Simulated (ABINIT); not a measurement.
Runs of ABINIT 10.8.3 (patched build) on CsI. The structure is cubic, space group Pm-3m (No. 221). The conventional cell has a = 4.567 Å, b = 4.567 Å, c = 4.567 Å, α = 90.00°, β = 90.00°, γ = 90.00°. Cs (site symmetry m-3m) is surrounded by 8 I at 3.95 Å. I (site symmetry m-3m) is surrounded by 8 Cs at 3.95 Å. 

```csv
task,level,potentials or basis,spin,k mesh,cutoff (eV),smearing,fine-grid cutoff,most SCF steps,thinning of the exchange mesh (fockdownsampling),dielectric constant that sets the share,stop of the response cycle (tolvrs),gap on the mesh (eV),pressure (GPa)
band structure,PBE,JTH PAW PBE v2.0,"SOC, no magnetisation",6 × 6 × 6,544,fermi-dirac 0.05 eV,1088.46 eV,-,-,-,-,(a),0.7
single point,PBE-EpsX,SPMS NC PBE v1.0,off,6 × 6 × 6,381,fermi-dirac 0.05 eV,-,60,2 × 2 × 2,3.30073,-,5.86,-
dielectric tensor,PBE,PseudoDojo NC SR PBE v0.4.1 standard,off,"4 × 4 × 4, shifted",707,fixed,-,-,-,-,1e-10,-,0.6
single point,PBE,PseudoDojo NC SR PBE v0.4.1 standard,off,4 × 4 × 4,707,fermi-dirac 0.05 eV,-,-,-,-,-,3.88,0.6
band structure,PBE,JTH PAW PBE v2.0,off,6 × 6 × 6,544,fermi-dirac 0.05 eV,1088.46 eV,-,-,-,-,3.88,0.7
```

Alike in all rows: cell as given.

Fill in the values left out.

(a) 3.64.

Caveats: spin-orbit coupling is left out, which moves the levels of the heavy elements (some runs); exact exchange is summed on a coarse mesh, which widens gaps by tenths of an eV (some runs); the potentials were made for another functional, which shifts forces and pressure (some runs).

A k mesh can miss the band edges, and rows without SOC leave out spin-orbit coupling on Cs, I.

Cost: 5 timed runs behind this (inputs of 2 atoms) needed 7 s to 6.1 min of wall time each (median 51 s), on 1 to 4 threads or MPI ranks of Arm Neoverse V1 or Arm Neoverse V2. For example: PBE single point, 7 s on 4 MPI ranks; PBE band structure, 30 s on one thread; PBE band structure with spin-orbit coupling, 2.4 min on one thread; PBE-EpsX single point, 6.1 min on 4 MPI ranks. Each time covers all that its run computed. The hosts were shared with other jobs.
